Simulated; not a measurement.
# TiBr2 (P-3m1): further runs

One crystal, TiBr2, is run at these levels: r2SCAN, r2SCAN+U; tasks: relaxation of cell and atoms.

All numbers are computed with an electronic-structure code; they aren't measurements. Logs are shortened: lines on timing, memory, paths and dates and some standing lists are left out, and cuts for length are marked.

## 1. Starting point

The structure is trigonal, space group P-3m1 (No. 164). The conventional cell has a = 3.629 Å, b = 3.629 Å, c = 6.492 Å, α = 90.00°, β = 90.00°, γ = 120.00°. Around Br (site symmetry 3m) lie 3 Ti at 2.65 Å. Around Ti (site symmetry -3m) lie 6 Br at 2.65 Å.

## 2. Relaxation of cell and atoms, r2SCAN

Contents of input.yaml:

```yaml
crystal:
  lattice:
    - [3.629, 0.0, 0.0]
    - [-1.8145, 3.1428061903, 0.0]
    - [0.0, 0.0, 6.492]
  atoms:
    - { symbol: Br, position: [0.6666666667, 0.3333333333, 0.75] }
    - { symbol: Br, position: [0.3333333333, 0.6666666667, 0.25] }
    - { symbol: Ti, position: [0.0, 0.0, 0.0] }
hamiltonian:
  xc: r2scan
  pseudopotentials: { kind: paw }
kpoints:
  mp_grid: { grid: [8, 8, 4] }
scf:
  occupations: { method: fermi_dirac, width: 0.05 }
output:
  forces: true
  stress: true
  eigenvalues: true
  write_density: true
  write_potential: true
  elf: true
  volumetric_format: npy
relax:
  f_tol: 0.01
  max_steps: 40
  cell: { stress_tol: 0.05 }
```

Potentials or basis: built-in PAW.

On the command line:

```
$ dft run input.yaml --threads 2 --pin off --max-ram 5632MiB --backend cpu --events-out ev --progress --plain --runs-dir out
```

Output:

```text
Warning: RAYON_NUM_THREADS=2 ignored (pool sized by the plan → 2); use --threads N
Engine: dft, aarch64-unknown-linux-gnu
Pseudopotentials: kind: paw
Pseudopotential: Br, paw, valence charge 7, recommended cutoff 500 eV (meta_gga), Br.paw
Pseudopotential: Ti, paw, valence charge 12, recommended cutoff 500 eV (meta_gga), Ti.paw
Functional definition: r2SCAN
  parameter k0 = 0.174
  parameter k1 = 0.065
  parameter a1 = 4.9479
  exchange = r2scan_x(k0 = k0, k1 = k1, a1 = a1)
  correlation = r2scan_c
Crystal: 3 atoms, lattice volume = 74.043 Å³
Basis set: ecut = 500 eV, 1907 PW (Γ), exchange–correlation on 108×108×192 points (64 copies of the dense FFT grid, shifted against one another)
Bands: 17, of which v1, the nominal top of the filled ones, is band 13 counted from 1 (12 counted from 0)
Symmetry: 12 space group operations
Space group: P-3m1 (ITA 164), of the structure as read, at distance tolerance 4.2e-5 Å
k-points: 35 of 256
Non-local potential: Br, projectors of the file, l = 0: 2, l = 1: 2, l = 2: 2
Non-local potential: Ti, projectors of the file, l = 0: 3, l = 1: 2, l = 2: 3, l = 3: 1
PAW form: soft (Blöchl's): semilocal exchange-correlation on the pseudo side does not see the compensation charge
PAW frozen core: Br, regenerated for the run's functional (the file was generated under x = pbe(κ = 0.804, μ = 0.2195149727645171), c = pbe(β = 0.06672455060314922))
PAW frozen core: Ti, regenerated for the run's functional (the file was generated under x = pbe(κ = 0.804, μ = 0.2195149727645171), c = pbe(β = 0.06672455060314922))
PAW one-centre angular grid: Br, 302 points (default); XC on 160 Gauss nodes
PAW one-centre angular grid: Ti, 590 points (default); XC on 160 Gauss nodes
Initial density: superposition of atomic densities (neutral atoms: chi_scale 0, normalization atom), corrected by the library's trained network
Initial wavefunctions: pseudopotential atomic-orbital guess
Functional: x = r2scan, c = r2scan; τ floored in thin density (d = 2e-4 eV/Å³)
SCF iter   1: F=—  HF=-8093.565981 eV  |F-HF|=—  |Δ(HF+E_count)|=         —  Δρ=8.07e-3  dr2=7.62e-2  dr2_τ=2.12e-2  ethr=1.77e-3  ⟨swp⟩=6.0  Hψ=3258  notcnv=0
preconditioner: auto → LDOS  [metal: Δε(μ)=0.006 eV  Ē_g=9.033 eV  σ=0.050 eV  W_gap=0.03  n_scr=22 (ndim 8)  ℏωp=18.3 eV  f_vac=0.028  D(μ)=3.41/eV (n_scr^D=34)  β→1.0]
SCF iter   2: F=—  HF=-8093.626676 eV  |F-HF|=—  |Δ(HF+E_count)|=   6.07e-2  Δρ=2.32e-3  dr2=5.59e-3  dr2_τ=7.78e-4  ethr=2.93e-4  ⟨swp⟩=3.0  Hψ=1443  notcnv=0
SCF iter   3: F=—  HF=-8093.627704 eV  |F-HF|=—  |Δ(HF+E_count)|=   1.03e-3  Δρ=1.60e-3  dr2=1.66e-3  dr2_τ=6.57e-5  ethr=2.15e-5  ⟨swp⟩=2.0  Hψ=1165  notcnv=0
SCF iter   4: F=—  HF=-8093.627315 eV  |F-HF|=—  |Δ(HF+E_count)|=   3.89e-4  Δρ=3.47e-4  dr2=1.06e-4  dr2_τ=4.34e-6  ethr=6.40e-6  ⟨swp⟩=2.0  Hψ=1157  notcnv=0
SCF iter   5: F=—  HF=-8093.627345 eV  |F-HF|=—  |Δ(HF+E_count)|=   2.98e-5  Δρ=1.98e-4  dr2=3.28e-5  dr2_τ=9.22e-7  ethr=4.06e-7  ⟨swp⟩=2.0  Hψ=836  notcnv=0
[... 79 lines left out ...]
SCF iter   5: F=—  HF=-8093.660362 eV  |F-HF|=—  |Δ(HF+E_count)|=  2.81e-10  Δρ=4.67e-7  dr2=1.60e-10  dr2_τ=3.65e-12  ethr=1.76e-12  ⟨swp⟩=2.0  Hψ=850  notcnv=0
SCF iter   6: F=-8093.660362 eV  HF=-8093.660362 eV  |F-HF|=1.46e-11  |Δ(HF+E_count)|=  3.00e-11  Δρ=1.30e-7  dr2=2.46e-11  dr2_τ=3.13e-13  ethr=1.00e-12  ⟨swp⟩=5.6  Hψ=3300  notcnv=0
SCF 7 converged in 6 iterations: F = -8093.660362 eV  dr2 = 2.46e-11
relax step   7: F+E_penalty+E_count = -8093.66036244 eV  Δ(F+E_penalty+E_count) = -5.000e-5 eV  max|allowed force component| = 4.919e-5 eV/Å  Δτ_max = 0.0000 Å  P = +0.002 GPa  Ω = 73.660 Å³  stress off target by 9.59e-3 GPa  SCF on the basis re-selected at this cell (its energy is not comparable with the rows above)  (6 SCF iters)
basis re-selected at this cell: Δ(F+E_penalty+E_count) = -5.000e-5 eV, ΔP = -0.001 GPa vs the last step (what re-selecting the basis moved, of the pressure what is left beyond the Pulay correction that the steps carried, after the strain that the cell walked since its last selection, with what the two solves' SCF thresholds leave and, on support functions, any second-order correction that the steps lacked; it is no measure of the basis error at this ecutwfc). The dense FFT grid was sized anew with the basis: this SCF ran on 27×27×50 points, the steps before it on 27×27×48, so part of this shift can come from that change (see relax.cell in the input reference). This SCF's stress stands 9.59e-3 GPa from its target on what of the cell is left free (relax.cell.stress_tol is 5.00e-2 GPa) and its largest allowed force component is 4.92e-5 eV/Å (relax.f_tol is 1.00e-2 eV/Å): within both
SCF converged after 6 iterations
Free energy (F): -8093.660362 eV
Harris-Foulkes:  -8093.660362 eV  (|F-HF|=1.46e-11)
Internal energy: -8093.633879 eV  (E = F + TS)
E sigma→0 (E₀):  -8093.647121 eV
Entropy (-TS):   -0.026484 eV (-8.828 meV/atom)
Fermi energy:    8.077122 eV
--- Per-component energies (eV) ---
  E_band       = -261.842709
  E_kinetic    = 542.113536
  E_local      = -2004.314341  (includes V_loc(G=0)·N_el)
  E_nonlocal   = 150.463618
  E_hartree    = 797.296111
  E_xc         = -594.833096
  E_vxc        = -361.782913  (∫ρ·V_xc dr)
  E_paw        = -5598.439816  (= ΣΔE_a)
  E_vpaw       = -203.143857  (= ΣTr[D̂ρ^β])
  E_aug_tail   = 0.000097  (compensation charges beyond the density's cutoff)
  E_vtau       = 20.229164  (kinetic-family band-sum trace: ∫τ·v_τ [+ j·A + Jᵃ·Aᵃ] dr)
  E_ewald      = -1385.350145
  E_core_change = -0.569845  (= ΣΔE_core)
  E_smearing   = -0.026484  (= −TS)
  E_closure    = 0.000000  (closes the sum)
  Σ components = -8093.660362   (vs F -8093.660362, Δ=0.00e0)
--- Forces (eV/Å), atoms counted from 1 ---
  atom   1  Br     0.00000000     0.00000000     0.00004919
  atom   2  Br     0.00000000     0.00000000    -0.00004919
  atom   3  Ti     0.00000000     0.00000000     0.00000000
  max |Σ_I F_I| component: 4.63e-18 eV/Å
--- Stress (GPa, compression-positive) ---
       -0.001679       0.000000       0.000000
        0.000000      -0.001679       0.000000
        0.000000       0.000000       0.009587
  P = ⅓ Tr σ = 0.0021 GPa (0.021 kbar)
--- Band table (eV; the first three rows and the last of 35) ---
  k-point 0: bands = ["-52.1633", "-27.3897", "-27.3897", "-27.3833", "-10.3267", "-9.7497", "0.4979", "3.5841", "3.5841", "3.6059", "4.7243", "4.7243", "7.6765", "8.0274", "8.0274", "9.6239", "9.6239"]
  k-point 1: bands = ["-52.1633", "-27.3897", "-27.3897", "-27.3834", "-10.2828", "-9.8038", "0.7621", "3.0902", "3.5982", "3.5982", "4.6993", "4.6993", "7.8497", "8.0251", "8.0251", "9.6557", "9.6557"]
  k-point 2: bands = ["-52.1633", "-27.3897", "-27.3897", "-27.3834", "-10.2262", "-9.8704", "1.1676", "2.4720", "3.6129", "3.6129", "4.6738", "4.6738", "7.9730", "8.0229", "8.0229", "9.6878", "9.6878"]
  k-point 34: bands = ["-52.1548", "-27.4652", "-27.4399", "-27.3588", "-9.3086", "-9.2744", "1.0875", "1.3679", "2.0234", "2.3256", "2.7247", "2.8241", "8.0404", "8.6806", "8.9239", "9.9261", "10.3772"]
--- Relaxed structure (6 steps of the walk, 6 accepted, 1 SCFs on fresh bases) ---
  F+E_penalty+E_count = -8093.66036244 eV   max|allowed force component| = 4.919e-5 eV/Å   (the final SCF, on the basis selected at the relaxed cell)
  cell:  # Å, volume = 73.6600 Å³
    - [3.5301340534330783, 0.0, 0.0]
    - [-1.7650670267165391, 3.0571857690375785, -4.458859426037629e-32]
    - [0.0, -9.210531493486019e-32, 6.825249708481931]
  atoms:
    - { symbol: Br, position: [0.6666666666666666, 0.3333333333333332, 0.7578263785057583] }
    - { symbol: Br, position: [0.3333333333333332, 0.6666666666666664, 0.2421736214942414] }
    - { symbol: Ti, position: [-1.6677633763599228e-33, -8.70694944881187e-34, -1.0542197943230523e-81] }
```

Run time: 31 s. Hardware: 2 threads of Arm Neoverse V1, shared host; peak memory 0.55 GiB.

Results:

* Free energy: -8093.6604 eV
* Relaxed volume: 24.55 Å³/atom
* Relaxed cell: a = 3.530 Å, b = 3.530 Å, c = 6.825 Å, α = 90.00°, β = 90.00°, γ = 120.00°
* Space group after relaxing (to 0.05 Å): P-3m1 (No. 164)
* Energy gained by relaxing: 11.0 meV/atom
* Ionic steps: 7
* Pressure after relaxing: 0.0 GPa
* Band gap on the k mesh: none (metal or under the smearing width)

The path:
```csv
step,energy change (eV),largest force (eV/Å),volume (Å³)
1,0.0000,0.2031,74.04
2,-0.0260,0.1793,71.92
3,-0.0312,0.0395,71.93
4,-0.0328,0.0124,73.30
5,-0.0330,0.0013,73.55
6,-0.0330,0.0000,73.66
7,-0.0330,0.0000,73.66
```

Final structure:
```xyz
3
Lattice="3.5301 0.0000 0.0000 -1.7651 3.0572 0.0000 0.0000 0.0000 6.8252" Properties=species:S:1:pos:R:3 pbc="T T T"
Br    1.7651    1.0191    5.1724
Br    0.0000    2.0381    1.6529
Ti    0.0000    0.0000    0.0000
```

Caveat: the plane-wave basis is chosen anew once the cell has moved, so the energies of steps on either side of that aren't comparable; semilocal functionals often make such compounds metallic where correlation or magnetic order opens a gap, which also shifts bond lengths; the PAW data sets come from PBE, with cores solved anew for the run's functional, which leaves a small shift of forces and pressure.

## 3. Relaxation of cell and atoms, r2SCAN+U

input.yaml: that of step 2 with these lines changed.

```diff
@@ -12,2 +12,3 @@
   pseudopotentials: { kind: paw }
+  hubbard: { sites: [{ species: Ti, l: d, u_eff: 1.0 }] }
 kpoints:
@@ -20,6 +21,2 @@
   eigenvalues: true
-  write_density: true
-  write_potential: true
-  elf: true
-  volumetric_format: npy
 relax:
```

Potentials or basis: built-in PAW.

On the command line:

```
$ dft run input.yaml --threads 2 --pin off --max-ram 5632MiB --backend cpu --events-out ev --progress --plain --runs-dir out
```

Wall time 52 s (2 threads of Arm Neoverse V1, shared host); peak memory 0.58 GiB.

Results (log left out):

| Property | Result |
| --- | --- |
| Free energy | -8092.6669 eV |
| Relaxed volume | 24.82 Å³/atom |
| Relaxed cell | a = 3.546 Å, b = 3.546 Å, c = 6.839 Å, α = 90.00°, β = 90.00°, γ = 120.00° |
| Space group after relaxing (to 0.05 Å) | P-3m1 (No. 164) |
| Energy gained by relaxing | 5.7 meV/atom |
| Ionic steps | 8 |
| Pressure after relaxing | 0.0 GPa |
| Largest force after relaxing | 0.004 eV/Å |
| Band gap on the k mesh | none (metal or under the smearing width) |

Forces on the atoms (eV/Å):
```
Br   0.000  0.000 -0.004
Br   0.000  0.000  0.004
Ti   0.000  0.000  0.000
```

Step by step:
```tsv
step	energy change (eV)	largest force (eV/Å)	volume (Å³)
1	0.0000	0.2176	74.04
2	-0.0035	0.2393	74.96
3	-0.0115	0.0178	74.68
4	-0.0130	0.0101	74.55
5	-0.0150	0.0249	74.55
6	-0.0154	0.0326	73.96
7	-0.0168	0.0037	74.45
8	-0.0171	0.0037	74.45
```

Final structure:
```
CELL_PARAMETERS angstrom
3.54554 0.00000 0.00000
-1.77277 3.07053 0.00000
0.00000 0.00000 6.83899
ATOMIC_POSITIONS crystal
Br 0.66667 0.33333 0.75798
Br 0.33333 0.66667 0.24202
Ti 0.00000 0.00000 0.00000
```

Levels at points of the mesh, in eV from the Fermi level:
```tsv
k point	band 10	band 11	band 12	band 13	band 14	band 15	band 16	band 17
(0.00, 0.00, 0.00)	-4.45	-3.38	-3.38	-0.38	-0.05	-0.05	1.66	1.66
(0.00, 0.00, -0.50)	-4.42	-3.43	-3.43	-0.10	-0.05	-0.05	1.72	1.72
(0.00, -0.50, 0.00)	-5.49	-4.82	-4.50	-0.99	0.99	1.16	2.02	2.34
(0.00, -0.50, -0.50)	-5.07	-4.91	-4.39	-1.06	0.99	1.16	1.91	2.56
```

Eigenvalues of the final occupation matrices:
```
  site  spin  trace               eigenvalues
site 1     1   1.45  0.18 0.18 0.36 0.36 0.37
```

Caveat: the plane-wave basis is chosen anew once the cell has moved, so the energies of steps on either side of that aren't comparable; U without spin polarisation on a metal has little footing; the PAW data sets come from PBE, with cores solved anew for the run's functional, which leaves a small shift of forces and pressure. Zero-point motion and thermal expansion aren't in these numbers.
